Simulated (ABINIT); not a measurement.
# BaO (Fm-3m) in ABINIT: settings compared, part 2 of 2

ABINIT 10.8.3 (patched build). The steps go on from the part before.

## (4) Single point, BLYP

The input, run.abi:

```
pp_dirpath "./"
pseudos "Ba.GGA_PBE-JTH.xml, O.GGA_PBE-JTH.xml"

acell 3.8890872965 3.8890872965 3.8890872965 Angstrom
rprim
     0.0000000000     0.7071067812     0.7071067812
     0.7071067812     0.0000000000     0.7071067812
     0.7071067812     0.7071067812     0.0000000000
ntypat 2
znucl 56 8
natom 2
typat 1 2
xcart
     0.0000000000     0.0000000000     0.0000000000
     2.7500000000     2.7500000000     2.7500000000 Angstrom

ecut 28.0
pawecutdg 50.0
pawxcdev 0

kptopt 1
ngkpt 8 8 8
nshiftk 1
shiftk 0.0 0.0 0.0

ixc -106131

nband 12
occopt 3
tsmear 0.05 eV

nstep 100
tolvrs 1.0e-9

iomode 3
prtwf 0
prtden 0
prteig 0
prtebands 0
```

Potentials or basis: JTH PAW PBE v2.0.

On the command line:

```sh
> abinit run.abi > log 2>&1
```

run.abo:

```text
.Version 10.8.3 of ABINIT
 Symmetries : space group Fm -3 m (#225); Bravais cF (face-center cubic)
================================================================================
 Values of the parameters that define the memory need of the present run
     intxc =       0    ionmov =       0      iscf =      17    lmnmax =      18
     lnmax =       6     mgfft =      36  mpssoang =       3    mqgrid =    3001
     natom =       2  nloc_mem =       2    nspden =       1   nspinor =       1
    nsppol =       1      nsym =      48    n1xccc =       1    ntypat =       2
    occopt =       3   xclevel =       2
       mpw =        2003          nfft =       46656          nkpt =          29
 PAW method is used; the additional fine FFT grid is defined by:
   mgfftf=        48    nfftf =    110592
================================================================================
================================================================================

--------------------------------------------------------------------------------
------------- Echo of variables that govern the present computation ------------
--------------------------------------------------------------------------------
 -outvars: echo values of preprocessed input variables --------
            acell      7.3493098701E+00  7.3493098701E+00  7.3493098701E+00 Bohr
              amu      1.37327000E+02  1.59994000E+01
             ecut      2.80000000E+01 Hartree
              ixc     -106131
         kptrlatt        8    0    0      0    8    0      0    0    8
          kptrlen      5.87944790E+01
            natom           2
            nband          12
            ngfft          36      36      36
          ngfftdg          48      48      48
             nkpt          29
            nstep         100
             nsym          48
           ntypat           2
           occopt           3
        pawecutdg      5.00000000E+01 Hartree
         pawxcdev           0
           prtden           0
        prtebands           0
           prteig           0
            prtwf           0
            rprim      0.0000000000E+00  7.0710678120E-01  7.0710678120E-01
                       7.0710678120E-01  0.0000000000E+00  7.0710678120E-01
                       7.0710678120E-01  7.0710678120E-01  0.0000000000E+00
          spgroup         225
           tolvrs      1.00000000E-09
           tsmear      1.83746611E-03 Hartree
            typat      1  2
           useylm           1
           xangst      0.0000000000E+00  0.0000000000E+00  0.0000000000E+00
                       2.7500000000E+00  2.7500000000E+00  2.7500000000E+00
            xcart      0.0000000000E+00  0.0000000000E+00  0.0000000000E+00
                       5.1967468463E+00  5.1967468463E+00  5.1967468463E+00
             xred      0.0000000000E+00  0.0000000000E+00  0.0000000000E+00
                       5.0000000000E-01  5.0000000000E-01  5.0000000000E-01
            znucl       56.00000    8.00000

================================================================================

 chkinp: Checking input parameters for consistency.

================================================================================
== DATASET  1 ==================================================================

--- !DatasetInfo
iteration_state: {dtset: 1, }
dimensions: {natom: 2, nkpt: 29, mband: 12, nsppol: 1, nspinor: 1, nspden: 1, mpw: 2003, }
cutoff_energies: {ecut:  28.0, pawecutdg:  50.0, }
electrons: {nelect:   1.60000000E+01, charge:   0.00000000E+00, occopt:   3.00000000E+00, tsmear:   1.83746611E-03, }
meta: {optdriver: 0, ionmov: 0, optcell: 0, iscf: 17, paral_kgb: 0, }
...

 Real(R)+Recip(G) space primitive vectors, cartesian coordinates (Bohr,Bohr^-1):
 R(1)=  0.0000000  5.1967468  5.1967468  G(1)= -0.0962140  0.0962140  0.0962140
[... 85 lines left out ...]
xred      :
- [  0.0000E+00,   0.0000E+00,   0.0000E+00, Ba]
- [  5.0000E-01,   5.0000E-01,   5.0000E-01,  O]
cartesian_forces: # hartree/bohr
- [ -0.00000000E+00,  -0.00000000E+00,  -0.00000000E+00, ]
- [ -0.00000000E+00,  -0.00000000E+00,  -0.00000000E+00, ]
force_length_stats: {min:   0.00000000E+00, max:   0.00000000E+00, mean:   0.00000000E+00, }
...

 Integrated electronic density in atomic spheres:
 ------------------------------------------------
 Atom  Sphere_radius  Integrated_density
    1        2.31519          6.54413597
    2        1.41465          4.52900735

================================================================================

 ----iterations are completed or convergence reached----

 Mean square residual over all n,k,spin=   44.571E-09; max=  98.769E-07
 reduced coordinates (array xred) for    2 atoms
       0.000000000000      0.000000000000      0.000000000000
       0.500000000000      0.500000000000      0.500000000000
 rms dE/dt=  0.0000E+00; max dE/dt=  0.0000E+00; dE/dt below (all hartree)
    1       0.000000000000      0.000000000000      0.000000000000
    2       0.000000000000      0.000000000000      0.000000000000

 cartesian coordinates (angstrom) at end:
    1      0.00000000000000     0.00000000000000     0.00000000000000
    2      2.75000000003393     2.75000000003393     2.75000000003393

 cartesian forces (hartree/bohr) at end:
    1     -0.00000000000000    -0.00000000000000    -0.00000000000000
    2     -0.00000000000000    -0.00000000000000    -0.00000000000000
 frms,max,avg= 0.0000000E+00 0.0000000E+00   0.000E+00  0.000E+00  0.000E+00 h/b

 cartesian forces (eV/Angstrom) at end:
    1     -0.00000000000000    -0.00000000000000    -0.00000000000000
    2     -0.00000000000000    -0.00000000000000    -0.00000000000000
 frms,max,avg= 0.0000000E+00 0.0000000E+00   0.000E+00  0.000E+00  0.000E+00 e/A
 length scales=  7.349309870132  7.349309870132  7.349309870132 bohr
              =  3.889087296500  3.889087296500  3.889087296500 angstroms
 Fermi (or HOMO) energy (hartree) =   0.14726   Average Vxc (hartree)=  -0.35221
 Eigenvalues (hartree) for nkpt=  29  k points:
 kpt#   1, nband= 12, wtk=  0.00195, kpt=  0.0000  0.0000  0.0000 (reduced coord)
  -0.84646   -0.44251   -0.27425   -0.27425   -0.27425    0.09375    0.09375    0.09375
   0.25027    0.28269    0.28269    0.28269
      occupation numbers for kpt#   1
   2.00000    2.00000    2.00000    2.00000    2.00000    2.00000    2.00000    2.00000
   0.00000    0.00000    0.00000    0.00000
 prteigrs : prtvol=0 or 1, do not print more k-points.

--- !EnergyTerms
iteration_state     : {dtset: 1, }
comment             : Components of total free energy in Hartree
kinetic             :  1.68193499709395E+01
hartree             :  7.28560738071519E+00
xc                  : -1.25234126721828E+01
Ewald energy        : -3.62875665569846E+01
psp_core            :  3.77804017661215E+00
local_psp           : -2.29400473496979E+01
PAW spherical_terms :  1.79817522355098E+00
internal            : -4.20698538270475E+01
'-kT*entropy'       : -1.73036653742463E-12
total_energy        : -4.20698538270493E+01
total_energy_eV     : -1.14477904179980E+03
...

--- !EnergyTermsDC
iteration_state     : {dtset: 1, }
comment             : '"Double-counting" decomposition of free energy'
band_energy         : -3.89125272672266E+00
Ewald energy        : -3.62875665569846E+01
psp_core            :  3.77804017661215E+00
xc_dc               : -7.79182792302795E+00
PAW spherical_terms :  2.12275160222852E+00
internal            : -4.20698554278945E+01
'-kT*entropy'       : -1.73036653742463E-12
total_energy_dc     : -4.20698554278962E+01
total_energy_dc_eV  : -1.14477908536106E+03
...

--- !EnergyTermsWithPAWCore
iteration_state     : {dtset: 1, }
comment             : 'Components of total free energy, including PAW core contributions'
Total energy        : -8.21176028295945E+03
Total energy DC     : -8.21176028456029E+03
Total energy (eV)   : -2.23453380819016E+05
Total energy DC (eV): -2.23453380862577E+05
...

 Cartesian components of stress tensor (hartree/bohr^3)
  sigma(1 1)= -2.50737404E-04  sigma(3 2)=  0.00000000E+00
  sigma(2 2)= -2.50737404E-04  sigma(3 1)=  0.00000000E+00
  sigma(3 3)= -2.50737404E-04  sigma(2 1)=  0.00000000E+00

-Cartesian components of stress tensor (GPa)         [Pressure=  7.3769E+00 GPa]
- sigma(1 1)= -7.37694912E+00  sigma(3 2)=  0.00000000E+00
- sigma(2 2)= -7.37694912E+00  sigma(3 1)=  0.00000000E+00
- sigma(3 3)= -7.37694912E+00  sigma(2 1)=  0.00000000E+00

== END DATASET(S) ==============================================================
================================================================================

 -outvars: echo values of variables after computation  --------
            acell      7.3493098701E+00  7.3493098701E+00  7.3493098701E+00 Bohr
           etotal     -4.2069855428E+01
            fcart     -0.0000000000E+00 -0.0000000000E+00 -0.0000000000E+00
                      -0.0000000000E+00 -0.0000000000E+00 -0.0000000000E+00
            rprim      0.0000000000E+00  7.0710678120E-01  7.0710678120E-01
                       7.0710678120E-01  0.0000000000E+00  7.0710678120E-01
                       7.0710678120E-01  7.0710678120E-01  0.0000000000E+00
           strten     -2.5073740437E-04 -2.5073740437E-04 -2.5073740437E-04
                       0.0000000000E+00  0.0000000000E+00  0.0000000000E+00
           xangst      0.0000000000E+00  0.0000000000E+00  0.0000000000E+00
                       2.7500000000E+00  2.7500000000E+00  2.7500000000E+00
             xred      0.0000000000E+00  0.0000000000E+00  0.0000000000E+00
                       5.0000000000E-01  5.0000000000E-01  5.0000000000E-01
 Calculation completed.
```

Results:

```yaml
Free_energy: -1144.7791 eV
Pressure: 7.4 GPa
Band_gap_on_the_k_mesh: 2.06 eV, direct
Valence_electrons_inside_the_program's_atomic_spheres: Ba 6.54; O 4.53
```

Levels at points of the mesh, in eV from the valence-band top:
```
           k point  band 4  band 5  band 6  band 7  band 8  band 9  band 10  band 11  band 12
(0.00, 0.00, 0.00)  -10.42  -10.42   -0.41   -0.41   -0.41    3.85     4.73     4.73     4.73
(0.50, 0.00, 0.00)  -10.54  -10.54   -2.02   -1.55   -1.55    5.05     7.24     7.24     8.52
(0.50, 0.50, 0.00)  -11.03  -11.03   -0.20   -0.20    0.00    2.06     6.15     9.02     9.76
```

Caveat: this set's barium file shifts pressures by 1.5 GPa and gaps by 0.1 eV against other sets; the PAW data sets were made with another functional, which shifts forces and pressure a little; spin-orbit coupling is left out, which moves the levels of the heavy elements.

## (5) Single point, AM05

Edit run.abi of step 4 so:

```diff
@@ -25,3 +25,3 @@
 
-ixc -106131
+ixc -120135
```

On the command line:

```sh
> abinit run.abi > log 2>&1
```

The run converged. Its results:

| Property | Result |
| --- | --- |
| Free energy | -1142.6854 eV |
| Pressure | 1.7 GPa |
| Band gap on the k mesh | 1.90 eV, direct |
| Valence electrons inside the program's atomic spheres | Ba 6.54; O 4.49 |

Levels at points of the mesh, in eV from the valence-band top:
```
           k point  band 4  band 5  band 6  band 7  band 8  band 9  band 10  band 11  band 12
(0.00, 0.00, 0.00)  -10.34  -10.34   -0.41   -0.41   -0.41    3.61     4.68     4.68     4.68
(0.50, 0.00, 0.00)  -10.46  -10.46   -2.09   -1.58   -1.58    4.96     7.24     7.24     8.21
(0.50, 0.50, 0.00)  -10.96  -10.96   -0.20   -0.20    0.00    1.90     6.07     8.99     9.44
```

Caveat: this set's barium file shifts pressures by 1.5 GPa and gaps by 0.1 eV against other sets; the PAW data sets were made with another functional, which shifts forces and pressure a little; spin-orbit coupling is left out, which moves the levels of the heavy elements. A k mesh can miss the band edges.

## (6) Summary

| level | gap on the mesh (eV) | pressure (GPa) |
| --- | --- | --- |
| PBEsol | 1.81 | 0.8 |
| RPBE | 2.04 | 6.8 |
| BLYP | 2.06 | 7.4 |
| AM05 | 1.90 | 1.7 |

Alike in all rows: task single point; potentials or basis JTH PAW PBE v2.0; no spin polarisation; cell as given; k mesh 8 × 8 × 8; cutoff (eV) 762; smearing fermi-dirac 0.05 eV.

On the cell as given the gap runs from 1.81 eV (PBEsol) to 2.06 eV (BLYP). The pressure there spans 0.8 GPa (PBEsol) to 7.4 GPa (BLYP); a positive pressure means that this level wants a larger cell, a negative one a smaller.

Caveats: this set's barium file shifts pressures by 1.5 GPa and gaps by 0.1 eV against other sets; the PAW data sets were made with another functional, which shifts forces and pressure a little; spin-orbit coupling is left out, which moves the levels of the heavy elements.

Absolute energies hang on the potentials; compare differences alone.
